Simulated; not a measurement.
How the vibrations of VH2 change with volume

Theory: DFT LDA, scalar-relativistic, plane waves, PAW. Cutoff 420 eV, 18×18×18 k-points (Γ-centred), Fermi-Dirac smearing of 0.15 eV. No spin polarisation. Phonons by linear response, acoustic sum rule imposed.

The cell, relaxed at this level:
Space group Fm-3m (No. 225). a = 4.137 Å, b = 4.137 Å, c = 4.137 Å, α = 90.00°, β = 90.00°, γ = 90.00°
```
atom site symmetry x y z
   V    4a m-3m  0.0000  0.0000  0.0000
   H    8c      -43m  0.2500  0.7500  0.7500
```

In a metal, frequencies depend on the k mesh and the smearing, soft modes most.

Cells at 0.98 and 1.02 times the equilibrium volume were relaxed in shape and atoms as far as symmetry leaves them free; γ = −d ln ν / d ln V, modes matched by rank.

Q: Give the optical frequencies at Γ (cm⁻¹) at the three volumes and the mode Grüneisen parameters.

A:
| 0.98 V | V | 1.02 V | γ | degeneracy |
| --- | --- | --- | --- | --- |
| 1264 | 1230 | 1198 | 1.34 | 3 |
| 1434 | 1404 | 1375 | 1.05 | 3 |

Q: What pressures hold the two strained cells, and what bulk modulus follows?

A: 4.17 GPa at 0.98 V and -3.76 GPa at 1.02 V, so B = −dP/d ln V ≈ 198 GPa.

Wall times, where recorded: LDA single point (2 runs, 3 atoms), 2.7 to 3.8 s each; LDA cell relaxation (3 atoms), 11 s; LDA phonon run (3 runs), 30 to 34 s each. They ran on one thread of Arm Neoverse V1. This isn't a like-for-like benchmark. The hosts were shared, so the times are rough. The program was a development build.
